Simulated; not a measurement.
MoH₄O₅: a ladder of calculations

Cell of run 1: a Materials Project structure (computed, not necessarily an observed phase), taken as it stands.

```cif
data_MoH4O5
_symmetry_space_group_name_H-M 'Pc'
_symmetry_Int_Tables_number 7
_cell_length_a 6.8519
_cell_length_b 3.9970
_cell_length_c 7.8508
_cell_angle_alpha 90.000
_cell_angle_beta 91.204
_cell_angle_gamma 90.000
loop_
_atom_site_label
_atom_site_type_symbol
_atom_site_symmetry_multiplicity
_atom_site_Wyckoff_symbol
_atom_site_fract_x
_atom_site_fract_y
_atom_site_fract_z
H1 H 2 a 0.4550 0.0915 0.0697
H2 H 2 a 0.5842 0.9343 0.9286
H5 H 2 a 0.3311 0.6055 0.8705
H6 H 2 a 0.6472 0.3566 0.6832
Mo Mo 2 a 0.9936 0.5848 0.7172
O11 O 2 a 0.9996 0.4883 0.9956
O13 O 2 a 0.5040 0.8786 0.0252
O15 O 2 a 0.9856 0.0238 0.7377
O17 O 2 a 0.2710 0.5337 0.7614
O18 O 2 a 0.7173 0.5221 0.7566
```

One atom of each set is listed.

All runs are DFT with the program (plane waves and PAW, scalar-relativistic unless spin–orbit coupling is named, Γ-centred meshes, Fermi–Dirac smearing where given) in this cell.

Run 1: PBE, atoms as given; 420 eV, 4×6×3 k-points, smearing 0.02 eV.
Run 2: r2SCAN, atoms as given; 500 eV, 4×6×3 k-points, smearing 0.02 eV.
Run 3: PBE, atoms as given; 550 eV, 4×6×3 k-points, smearing 0.02 eV.

| run | Mo V_zz (η) | O13 V_zz (η) | O18 V_zz (η) |
| --- | --- | --- | --- |
| 1 | -10.59 (0.39) | -14.24 (0.84) | 9.57 (0.57) |
| 2 | ? | ? | ? |
| 3 | -10.62 (0.39) | -14.25 (0.84) | 9.58 (0.57) |

V_zz in 10²¹ V/m²; 3 of the 10 sets of like atoms are followed.

(1) Estimate the row of run 2.

## Answers

(1) Mo: -10.84 (0.37); O13: -14.72 (0.83); O18: 9.86 (0.59). It lies nearest to run 3, from whose tensors on these sites it differs by 0.47 at most (largest principal value of the difference, on O13). Taken one at a time, the functional (r2SCAN with its higher cutoff) moves the tensors on these sites by up to 0.48 (largest principal value of the change, on O13), the cutoff by 0.03 (Mo).

Without spin–orbit coupling (the program notes it for Mo) the gradients can shift by some per cent, and by up to a factor of two, as the program warns. In runs 1, 2, 3 the atoms aren't at the calculated equilibrium (largest force 0.91, 1.3, 0.91 eV/Å). The cell isn't the equilibrium one in run 2 (calculated pressure -7 GPa), and the entry's cell may itself be off.

Timing: 3 timed runs behind this (inputs of 20 atoms) took 61 s to 1.9 min of wall time each, on one thread of Arm Neoverse V2. Launch command: `dft run input.yaml --threads 1 --pin off --max-ram 2560MiB --backend cpu --events-out ev --progress --plain --runs-dir out`. The hosts were shared with other jobs. The program was a development build.
